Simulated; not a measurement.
A relaxation computed with an electronic-structure code, from input to last step.

```yaml
crystal:
  lattice:
    - [3.1976168553, 0.0, 0.0]
    - [-1.5988084276, 2.7692174283, 0.0]
    - [0.0, 0.0, 10.5197476302]
  atoms:
    - { symbol: In, position: [0.0, 0.0, 0.9970015179] }
    - { symbol: Ga, position: [0.6666666667, 0.3333333333, 0.2597517607] }
    - { symbol: Ga, position: [0.6666666667, 0.3333333333, 0.7378646101] }
    - { symbol: Ga, position: [0.0, 0.0, 0.4986363568] }
    - { symbol: "N", position: [0.6666666667, 0.3333333333, 0.0804053785] }
    - { symbol: "N", position: [0.6666666667, 0.3333333333, 0.5561010264] }
    - { symbol: "N", position: [0.0, 0.0, 0.3169403975] }
    - { symbol: "N", position: [0.0, 0.0, 0.7950999522] }
basis:
  ecutwfc: 420
kpoints:
  mp_grid: { grid: [12, 12, 4] }
hamiltonian:
  xc: pbe
scf:
  occupations: { method: gaussian, width: 0.02 }
output:
  forces: true
  stress: true
  eigenvalues: true
relax:
  adjacent_minimum: "off"
  f_tol: 0.01
  max_steps: 30
  cell: { stress_tol: 0.1, fix: [volume] }
```

```bash
dft run input.yaml --threads 2 --pin off --max-ram 5120MiB --backend cpu --events-out ev --progress --plain --runs-dir out
```

The calculation used DFT PBE, scalar-relativistic, plane waves, PAW.

The volume is held at 0.91 times that of the relaxed cell.

Of 4 frames 3 are shown, positions in Å and forces in eV/Å; the SCF threshold varies from step to step. Steps run on the plane waves of an earlier cell, with a Pulay correction in the pressure. The basis is chosen afresh for the last frame, the zero of the energies, and at times for earlier ones too; energy and pressure step there, also at an unchanged geometry.

```xyz
8
Lattice="3.1976 0.0000 0.0000 -1.5988 2.7692 0.0000 0.0000 0.0000 10.5197" Properties=species:S:1:pos:R:3:forces:R:3 pbc="T T T" step=1 free_energy_over_end_meV_per_atom=0.13 pressure_GPa=17.98
In    0.0000    0.0000   10.4882    0.0000    0.0000   -0.1767
Ga    1.5988    0.9231    2.7325    0.0000    0.0000    0.0517
Ga    1.5988    0.9231    7.7621    0.0000    0.0000    0.0486
Ga    0.0000    0.0000    5.2455    0.0000    0.0000    0.0420
N     1.5988    0.9231    0.8458    0.0000    0.0000    0.1158
N     1.5988    0.9231    5.8500    0.0000    0.0000   -0.0403
N     0.0000    0.0000    3.3341    0.0000    0.0000   -0.0452
N     0.0000    0.0000    8.3643    0.0000    0.0000    0.0041
8
Lattice="3.1963 0.0000 0.0000 -1.5981 2.7680 0.0000 0.0000 0.0000 10.5287" Properties=species:S:1:pos:R:3:forces:R:3 pbc="T T T" step=2 free_energy_over_end_meV_per_atom=0.00 pressure_GPa=17.88
In    0.0000    0.0000   10.4904    0.0000    0.0000   -0.0129
Ga    1.5981    0.9227    2.7378    0.0000    0.0000   -0.0006
Ga    1.5981    0.9227    7.7679    0.0000    0.0000    0.0098
Ga    0.0000    0.0000    5.2510    0.0000    0.0000    0.0109
N     1.5981    0.9227    0.8503    0.0000    0.0000    0.0228
N     1.5981    0.9227    5.8552    0.0000    0.0000   -0.0108
N     0.0000    0.0000    3.3388    0.0000    0.0000   -0.0155
N     0.0000    0.0000    8.3691    0.0000    0.0000   -0.0036
8
Lattice="3.1954 0.0000 0.0000 -1.5977 2.7673 0.0000 0.0000 0.0000 10.5343" Properties=species:S:1:pos:R:3:forces:R:3 pbc="T T T" step=4 free_energy_over_end_meV_per_atom=0.00 pressure_GPa=17.87
In    0.0000    0.0000   10.4954    0.0000    0.0000   -0.0021
Ga    1.5977    0.9224    2.7393    0.0000    0.0000   -0.0031
Ga    1.5977    0.9224    7.7716    0.0000    0.0000    0.0044
Ga    0.0000    0.0000    5.2534    0.0000    0.0000    0.0032
N     1.5977    0.9224    0.8520    0.0000    0.0000    0.0020
N     1.5977    0.9224    5.8583    0.0000    0.0000   -0.0026
N     0.0000    0.0000    3.3407    0.0000    0.0000   -0.0024
N     0.0000    0.0000    8.3736    0.0000    0.0000    0.0007
```

Time: 60 s on 2 threads of Arm Neoverse V1, on a shared host, peak memory 0.52 GiB.